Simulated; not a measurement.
# ²⁷Al NMR of the central transition in SrAl₂S₄

Cell: a Materials Project structure (computed, not necessarily an observed phase).

Space group Cccm (No. 66); a = 5.9309, b = 10.5462, c = 10.5869 Å.

| site | Wyckoff | site symmetry | x | y | z |
| --- | --- | --- | --- | --- | --- |
| Sr | 4b | 222 | 0.5000 | 0.0000 | 0.7500 |
| Al | 8l | ..m | 0.5011 | 0.7394 | 0.5000 |
| S7 | 8l | ..m | 0.2659 | 0.9108 | 0.5000 |
| S11 | 8k | ..2 | 0.2500 | 0.7500 | 0.8389 |

One atom of each set is listed; the run and its k-mesh use a cell of 14 atoms with edges of 6.05, 6.05, 10.59 Å.

The numbers come from a DFT calculation (r2SCAN, plane waves and PAW, scalar-relativistic, 500 eV cutoff, Γ-centred 6×6×3 k-points, Fermi–Dirac smearing 0.02 eV).

²⁷Al has I = 5/2 and Q = 146.6 mb (Pyykkö 2018); at 16.4 T its Larmor frequency is ν₀ = 182.1 MHz. Only the quadrupole interaction is simulated: positions count from each site's isotropic chemical shift, and J coupling is left out, as are shift anisotropy and dipolar coupling, which fast spinning averages.

Simulated pattern of one Al site (fast magic-angle spinning, Gaussian broadening 0.05 kHz):

offset (kHz), height and a bar:
```
   -1.843          0 
   -1.785          1 
   -1.726          7 ##
   -1.668          8 ##
   -1.610          8 ##
   -1.551          8 ##
   -1.493          8 ###
   -1.435          9 ###
   -1.376          9 ###
   -1.318          9 ###
   -1.260         17 #####
   -1.201         39 ############
   -1.143         46 ##############
   -1.085         57 #################
   -1.026         87 ##########################
   -0.968         83 #########################
   -0.910         66 ####################
   -0.851         60 ##################
   -0.793         57 #################
   -0.734         57 #################
   -0.676         57 #################
   -0.618         59 ##################
   -0.559         63 ###################
   -0.501         70 #####################
   -0.443         87 ##########################
   -0.384        100 ##############################
   -0.326         75 #######################
   -0.268         64 ###################
   -0.209         57 #################
   -0.151         39 ############
   -0.093          3 #
   -0.034          0
```

(1) Which |C_Q| and η does the pattern imply?

Answers

(1) The pattern spans 1.63 kHz before broadening and its centre of gravity is at -0.713 kHz, which fixes P_Q; the places of the horns and steps fix η. That gives P_Q = 4.65 MHz, |C_Q| = 4.60 MHz and η = 0.27. The sign of C_Q can't be read from the pattern.

With these PAW files V_zz is typically within 2 to 3 % of all-electron values, but misses above 10 % occur on Al.

Time and hardware: the run behind this (14 atoms in its input) took 84 s on one thread of Arm Neoverse V1. Command: `dft run input.yaml --threads 1 --pin off --max-ram 2560MiB --backend cpu --events-out ev --progress --plain --runs-dir out`. The host was shared, so the time is rough. The program was a development build.
